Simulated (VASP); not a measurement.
# Find the fault: C, excitations by TDDFT

C, Fd-3m (no. 227), 2 atoms in the cell. PBE0, TDDFT by the Casida equation; PAW potentials C_GW (PBE set).

VASP stops with «The number of conduction band and valence band pairs is zero. This indicates that NBANDSV or NBANDSO are not properly set up. The VASP default is to set them to the number of occupied orbitals. Try to set them manually. It is also possible that OMEGAMAX is too small; please increase it».

The input:

INCAR.step1:
```
SYSTEM = C
PREC = Accurate
ENCUT = 420
ISMEAR = 0
SIGMA = 0.02
EDIFF = 1E-5
LASPH = .True.
KPAR = 4
LWAVE = .True.
LCHARG = .False.
NBANDS = 16
```

INCAR.step2:
```
SYSTEM = C
PREC = Accurate
ENCUT = 420
ISMEAR = 0
SIGMA = 0.02
EDIFF = 1E-7
LASPH = .True.
KPAR = 4
LWAVE = .True.
LCHARG = .False.
LOPTICS = .True.
ALGO = Normal
NBANDS = 16
NEDOS = 2000
CSHIFT = 0.1
GGA = PE
LHFCALC = .True.
AEXX = 0.25
ISTART = 1
PRECFOCK = Fast
```

INCAR.step3:
```
SYSTEM = C
PREC = Accurate
ENCUT = 420
ISMEAR = 0
SIGMA = 0.02
EDIFF = 1E-7
LASPH = .True.
KPAR = 4
LWAVE = .False.
LCHARG = .False.
ALGO = TDHF
NBANDS = 16
NBANDSO = 3
NBANDSV = 4
IBSE = 2
NBSEEIG = 4
LHARTREE = .True.
LADDER = .True.
LFXC = .True.
ENCUTGW = 150
GGA = PE
LHFCALC = .True.
AEXX = 0.25
PRECFOCK = Normal
ANTIRES = 0
OMEGAMAX = 0.5
CSHIFT = 0.15
NOMEGA = 1000
ISTART = 1
```

KPOINTS:
```
Automatic mesh
0
Gamma
  6 6 6
  0 0 0
```

POSCAR:
```
C
1.0
    0.0000000000      1.7833700000      1.7833700000
    1.7833700000      0.0000000000      1.7833700000
    1.7833700000      1.7833700000      0.0000000000
C
2
Direct
    0.7500000000      0.7500000000      0.7500000000
    0.5000000000      0.5000000000      0.5000000000
```

Commands (each step's output is kept before the next begins):
```
cat potpaw_PBE.64/C_GW/POTCAR > POTCAR
cp INCAR.step1 INCAR
mpirun -np 4 vasp_std > vasp.out
cp INCAR.step2 INCAR
mpirun -np 4 vasp_std > vasp.out
cp INCAR.step3 INCAR
mpirun -np 4 vasp_std > vasp.out
```

## Answer

Cause: pair energies cut below the gap. OMEGAMAX drops all pairs of filled and empty levels that lie further apart. Below the gap none is left.

Changes that mend it:
```
(step 3)
- OMEGAMAX = 0.5
+ OMEGAMAX = 25
```
